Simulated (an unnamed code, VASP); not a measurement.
# AlSi53C54 (Al_Si): VASP beside the unnamed code, part 2 of 2

Wanted: the spread between two codes on one cell, functional and k mesh. Of the first pair: The structure shown is the start of the unnamed-code relaxation below; VASP solves that cell, so the two are compared at the walk's first step.

VASP 6.6.1 and the unnamed code.

So far. Step 3 (VASP: single point, r2SCAN, start cell, pair 1): The run ends at a pressure of 0.99 GPa, with forces up to 3.9 eV/Å.

## (6) VASP: single point, r2SCAN, relaxed atoms in a fixed cell, pair 2

Level of this step: r2SCAN, spin-polarised from a ferromagnetic start; plane waves and PAW (Si, C, Al) (VASP).

The same cell, functional and mesh now go to VASP, with its own data sets.

INCAR reads:

```
SYSTEM = AlSi53C54
PREC = Accurate
ENCUT = 580
EDIFF = 1E-06
NELM = 200
ISMEAR = 0
SIGMA = 0.01
LREAL = Auto
ALGO = Normal
METAGGA = R2SCAN
LASPH = .TRUE.
NBANDS = 291
ISPIN = 2
MAGMOM = 0 0 -0 0 0 0 0 0 -0 0 0 0 -0 0 -0 0 0 0 -0 0 -0 0 -0 0 -0 0 0 0 0 0 0 0 0 0 0 0 0 0 -0 0 0 0 0 0 0 0 0 0 -0 0 0 0 0 0.01 0 0.01 0 0.02 0 0 0.01 0.01 0 0.01 0 0 0.01 0.02 0 0.05 0.01 0.01 0 0.01 0 0.04 0 0 0.01 0.01 0.01 0.03 0 0 0.01 0.03 0.01 0.12 0 0.01 0.01 0.01 0 0.01 0 0 0.01 0.01 0 0.01 0 0 0.03 0.01 0.01 0.04 0.01 0.01
LORBIT = 11
LWAVE = .FALSE.
LCHARG = .FALSE.
ISIF = 2
ISYM = 0
NUPDOWN = 1
GGA_COMPAT = .FALSE.
LMIXTAU = .TRUE.
```

POSCAR reads:

```
AlSi53C54
1.0
    9.2359949358      0.0000000000      0.0000000000
   -4.6179974679      7.9986062436      0.0000000000
    0.0000000000      0.0000000000     15.1078644000
Si C Al
53 54 1
Direct
    0.1119282055      0.2213095304      0.8328216022
    0.2216743527      0.1122523286      0.3328809030
[... 2 atom lines left out ...]
    0.0002596093      0.9994378824      0.4999288477
[... 2 atom lines left out ...]
    0.2218394898      0.4453131306      0.3329529720
    0.2228109478      0.4441229088      0.6661766267
[... 7 atom lines left out ...]
    0.9990498076      0.6676263215      0.4997298242
[... 2 atom lines left out ...]
    0.5550082575      0.1124486542      0.3328041189
[... 5 atom lines left out ...]
    0.5551218898      0.4465270767      0.3321570172
    0.5554423995      0.4424284477      0.6660703209
[... 1 atom line left out ...]
    0.3342020839      0.3332337535      0.5000004440
[... 2 atom lines left out ...]
    0.5554739294      0.7786317210      0.3318216628
    0.5560148041      0.7771451690      0.6665151769
[... 1 atom line left out ...]
    0.3327210629      0.6667622428      0.4991985058
[... 2 atom lines left out ...]
    0.8884855958      0.1120064872      0.3329971345
    0.8891690487      0.1104864279      0.6661575838
[... 1 atom line left out ...]
    0.6662792804      0.0007249580      0.4992898964
[... 2 atom lines left out ...]
    0.8881083510      0.4456600398      0.3330199855
    0.8890226185      0.4441976067      0.6662593779
[... 1 atom line left out ...]
    0.6653142550      0.3341624744      0.4998408908
[... 2 atom lines left out ...]
    0.8874681354      0.7788895928      0.3322071452
    0.8908337615      0.7777300976      0.6661453296
[... 3 atom lines left out ...]
    0.9993987829      0.0011879307      0.3742833987
[... 2 atom lines left out ...]
    0.2217405504      0.1116681377      0.5415966829
[... 5 atom lines left out ...]
    0.2217700757      0.4447895812      0.5413995451
[... 2 atom lines left out ...]
    0.9989992641      0.6681489880      0.3742896760
    0.1125752105      0.8887933622      0.7091446574
[... 1 atom line left out ...]
    0.2215121153      0.7784111416      0.5416690244
[... 3 atom lines left out ...]
    0.4445423539      0.2208326152      0.7091076099
[... 1 atom line left out ...]
    0.5550489251      0.1120947420      0.5416440631
[... 2 atom lines left out ...]
    0.3327552702      0.3344728578      0.3743526331
    0.4448010040      0.5547576808      0.7080639579
    0.5546576143      0.4440756355      0.2070313487
    0.5500721443      0.4360560723      0.5436172266
[... 2 atom lines left out ...]
    0.3325628307      0.6679641643      0.3740727485
    0.4445297994      0.8887716312      0.7088146717
    0.5545402359      0.7789382851      0.2068630979
    0.5490930976      0.7844731320      0.5436296867
[... 2 atom lines left out ...]
    0.6658370182      0.0013614642      0.3740713735
[... 2 atom lines left out ...]
    0.8885475536      0.1116150163      0.5413904334
[... 2 atom lines left out ...]
    0.6656842992      0.3349128646      0.3743474786
    0.7782175542      0.5550065048      0.7080435275
[... 1 atom line left out ...]
    0.8883943598      0.4449641204      0.5414148940
[... 2 atom lines left out ...]
    0.6656038828      0.6685251459      0.3685453307
    0.7785453675      0.8884541200      0.7080650393
    0.8894397553      0.7788169125      0.2069629829
    0.8978916837      0.7836052947      0.5436309309
[... 1 atom line left out ...]
    0.6671168453      0.6658092530      0.4987094305
```

KPOINTS reads:

```
Points of the shifted mesh
1
Reciprocal
 0.2500000000  0.2500000000  0.2500000000 1
```

The projector-augmented-wave data sets are Si, C and Al (PBE family, release 64).

Command:

```
export OMP_NUM_THREADS=3
mpirun -np 1 vasp_std
```

Log:

```text
[banner, memory and clock lines left out]
running    1 mpi-ranks, on    1 nodes
[...]
Offloading initialized ...    1 GPUs detected
[...]
[... a notice as in an earlier step ...]

 LDA part: xc-table for (None), standard interpolation
 POSCAR, INCAR and KPOINTS ok, starting setup
[...]
entering main loop
       N       E                     dE             d eps       ncg     rms          rms(c)
DAV:   1     0.122187166155E+04    0.12219E+04   -0.21705E+05  1164   0.151E+03
DAV:   2    -0.104008976948E+04   -0.22620E+04   -0.21367E+04  1426   0.257E+02
DAV:   3    -0.120029090879E+04   -0.16020E+03   -0.15843E+03  1432   0.636E+01
DAV:   4    -0.120392246392E+04   -0.36316E+01   -0.36153E+01  1416   0.104E+01
[...]
DAV:  17    -0.104422743939E+04    0.35857E-05   -0.55184E-06  1208   0.423E-03    0.542E-03
DAV:  18    -0.104422743783E+04    0.15670E-05   -0.59119E-07   720   0.154E-03    0.246E-03
DAV:  19    -0.104422743774E+04    0.83648E-07   -0.19397E-07   696   0.845E-04
   1 F= -.10442274E+04 E0= -.10442274E+04  d E =-.236085E-26  mag=     0.9991
```

Hardware: 1 × NVIDIA H100 80GB HBM3 (shared with other runs) with 1 MPI rank × 3 threads of AMD EPYC 7R13 (Zen 3), shared host.

OUTCAR, selected parts (step 6):

```text
  FREE ENERGIE OF THE ION-ELECTRON SYSTEM (eV)
  ---------------------------------------------------
  free  energy   TOTEN  =     -1044.2274377442 eV

  energy  without entropy=    -1044.2274377442  energy(sigma->0) =    -1044.22743774

 magnetization (x)
# of ion       s       p       d       tot
------------------------------------------
    1       -0.000  -0.000   0.000  -0.001
    2       -0.000   0.000   0.000   0.000
    3       -0.001  -0.001   0.000  -0.002
    4       -0.000   0.000   0.000   0.000
    5       -0.001  -0.001   0.000  -0.001
    6       -0.000   0.000   0.000  -0.000
    7       -0.000  -0.000   0.000  -0.000
    8       -0.000   0.000   0.000   0.000
    9       -0.001  -0.001   0.000  -0.001
   10       -0.000   0.000   0.000   0.000
   11       -0.000   0.000   0.000  -0.000
   12       -0.000   0.000   0.000   0.000
   13       -0.000  -0.001   0.000  -0.001
[...]
--------------------------------------------------
tot          0.012   0.584   0.000   0.596
```

The run ends at a pressure of 0.11 GPa, with forces up to 0.010 eV/Å.

## (7) Differences

What differs besides the data sets and the points named for the pairs above, as far as they apply: site moments are counted in spheres of each program's own size. Total energies have different zeros and are not compared.

Compared:

```csv
quantity,unnamed code,VASP,difference
"total moment, fixed by the input (μB)",1.00,1.00,0.00
moment on C88 (μB),0.12,0.11,+0.01
```

The largest component of a force difference here is 8 meV/Å.

## (8) Summary of results

```
r.m.s. force difference (single point, r2SCAN, start cell, pair 1)                        : 0.46 % of the r.m.s. force
difference in moment on C88 (single point, r2SCAN, relaxed atoms in a fixed cell, pair 2) : 0.0080 μB
```

What this shows: The r.m.s. force difference is 0.46 % of the r.m.s. force (single point, r2SCAN, start cell, pair 1), within the 3 % picked in this series as the mark of a large difference. How closely two codes agree says nothing of how well the functional describes the real material.

[Lines on the potential files, build, host, timing and source positions are cut from VASP's logs without a mark.]

[Logs are printed without paths, hosts, clocks, repeated set-up lines and the standing remarks that a program may print on its own settings, such as how far it seeks lower states.]

[Hosts, paths, dates, database ids (printed as entryN), source tags and the programs' standing remarks are cut or masked in the printed files.]

[VASP runs that did not converge can be left out without a line of their own.]
